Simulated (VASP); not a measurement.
# CsI: convergence, band structure

CsI, Pm-3m (no. 221), 2 atoms in the cell. AM05; PAW potentials Cs_sv, I (PBE set). VASP 6.6.1.

Wanted: band energies at the path's corners within 0.02 eV; smallest gap over path and mesh within 0.01 eV.

What the run is for: bands; Route: KPOINTS_OPT.

Band energies at the path's corners: the two highest filled and two next bands alone, counted from the valence top.

POSCAR:
```
CsI
1.0
    4.5667000000      0.0000000000      0.0000000000
    0.0000000000      4.5667000000      0.0000000000
    0.0000000000      0.0000000000      4.5667000000
Cs I
1 1
Direct
    0.0000000000      0.0000000000      0.0000000000
    0.5000000000      0.5000000000      0.5000000000
```

The series start from Plane-wave cutoff (eV): 250; k-point mesh: 4 × 4 × 4; Electronic threshold (eV): 1e-6; Precision mode (PREC): Accurate; Bands in all (NBANDS): 20; Aspherical gradient terms in the spheres (LASPH): yes. Each series keeps the choices made before it, and each single choice may use up half of a tolerance.

## Plane-wave cutoff (eV)

| Plane-wave cutoff (eV) | Band energies at the path's corners, largest deviation (eV) | Smallest gap over path and mesh (eV) | Time (s) |
|---|---|---|---|
| 180 | 0.009 | 3.865 | 14 |
| 220 | 0.004 | 3.867 | 17 |
| 250 | 0.003 | 3.865 | 16 |
| 290 | 0.002 | 3.865 | 32 |
| 350 | 0.001 | 3.864 | 35 |
| 440 | 0.002 | 3.864 | 40 |
| 500 (reference) | 0.000 | 3.864 | 59 |

Chosen: 180, the loosest value from which every tighter one stays within half of the tolerance.

## k-point mesh

| k-point mesh | Band energies at the path's corners, largest deviation (eV) | Smallest gap over path and mesh (eV) | Time (s) |
|---|---|---|---|
| 2 × 2 × 2 | 0.103 | 3.811 | 14 |
| 3 × 3 × 3 | 0.015 | 3.859 | 14 |
| 4 × 4 × 4 | 0.003 | 3.865 | 14 |
| 5 × 5 × 5 | 0.000 | 3.867 | 18 |
| 6 × 6 × 6 (reference) | 0.000 | 3.867 | 19 |

Chosen: 4 × 4 × 4.

## Electronic threshold (eV)

| Electronic threshold (eV) | Band energies at the path's corners, largest deviation (eV) | Smallest gap over path and mesh (eV) | Time (s) |
|---|---|---|---|
| 0.001 | 0.007 | 3.849 | 9.5 |
| 0.0001 | 0.007 | 3.859 | 9.9 |
| 1e-5 | 0.000 | 3.864 | 11 |
| 1e-6 | 0.000 | 3.865 | 11 |
| 1e-7 (reference) | 0.000 | 3.865 | 13 |

Chosen: 1e-5.

## Precision mode (PREC)

| Precision mode (PREC) | Band energies at the path's corners, largest deviation (eV) | Smallest gap over path and mesh (eV) | Time (s) |
|---|---|---|---|
| SingleN | 0.017 | 3.880 | 7.0 |
| Normal | 0.004 | 3.861 | 7.4 |
| Accurate (reference) | 0.000 | 3.864 | 11 |

Chosen: Normal.

## Bands in all (NBANDS)

| Bands in all (NBANDS) | Band energies at the path's corners, largest deviation (eV) | Smallest gap over path and mesh (eV) | Time (s) |
|---|---|---|---|
| 10 | 0.010 | 3.862 | 6.1 |
| 11 | 0.002 | 3.861 | 5.7 |
| 12 | 0.000 | 3.861 | 5.7 |
| 14 | 0.000 | 3.861 | 6.5 |
| 20 | 0.000 | 3.861 | 7.4 |
| 30 (reference) | 0.000 | 3.862 | 8.5 |

Chosen: 10.

## Aspherical gradient terms in the spheres (LASPH)

| Aspherical gradient terms in the spheres (LASPH) | Band energies at the path's corners, largest deviation (eV) | Smallest gap over path and mesh (eV) | Time (s) |
|---|---|---|---|
| yes | 0.000 | 3.862 | 6.1 |
| no | 0.000 | 3.862 | 2.9 |

Chosen: yes; no would be accurate enough too and is faster here.

## All choices together

| Input | Band energies at the path's corners, largest deviation (eV) | Smallest gap over path and mesh (eV) |
|---|---|---|
| the program's defaults (naive) | 0.016 | 3.859 |
| chosen settings | 0.010 | 3.862 |
| reference settings throughout | 0.000 | 3.868 |

The tolerance is met.

## The input

INCAR:
```
  ALGO = Normal
  EDIFF = 1E-5
  EFERMI = MIDGAP
  ENCUT = 180
  GGA = AM
  GGA_COMPAT = False
  ISMEAR = 0
  LASPH = True
  LCHARG = False
  LREAL = False
  LWAVE = False
  NBANDS = 10
  NELM = 120
  PREC = Normal
  SIGMA = 0.03
```

KPOINTS:
```
Automatic mesh
0
Gamma
  4 4 4
  0 0 0
```

KPOINTS_OPT:
```
path GXMGRX,MR
5
line-mode
reciprocal
 0.0000000000  0.0000000000  0.0000000000  G
 0.0000000000  0.5000000000  0.0000000000  X

 0.0000000000  0.5000000000  0.0000000000  X
 0.5000000000  0.5000000000  0.0000000000  M

 0.5000000000  0.5000000000  0.0000000000  M
 0.0000000000  0.0000000000  0.0000000000  G

 0.0000000000  0.0000000000  0.0000000000  G
 0.5000000000  0.5000000000  0.5000000000  R

 0.5000000000  0.5000000000  0.5000000000  R
 0.0000000000  0.5000000000  0.0000000000  X

 0.5000000000  0.5000000000  0.0000000000  M
 0.5000000000  0.5000000000  0.5000000000  R
```

Commands:
```
cat potpaw_PBE.64/Cs_sv/POTCAR potpaw_PBE.64/I/POTCAR > POTCAR
mpirun -np 1 vasp_std > vasp.out
```

The naive input happens to agree within the tolerance here, in 7.9 s.

Limits: AM05 gaps are mostly well below measured ones; spin-orbit coupling is off, though it shifts bands of the heavy elements by a tenth of an eV or more; 5 points a segment give these numbers, but are too few to draw the bands.

The chosen input took VASP 6.6.1 6.1 s on 1 core (Intel Xeon Platinum 8259CL @ 2.50GHz (Skylake/Cascade Lake)), a shared host.

## An input that fails: cutoff far too low

It runs to its end, but against the unchanged starting input it is off by 0.051 eV in the band energies at the path's corners, 0.050 eV in the smallest gap over path and mesh.

Changes against the starting input:
```
- NELM = 120
- ENCUT = 250
+ NELM = 75
+ ENCUT = 120
```
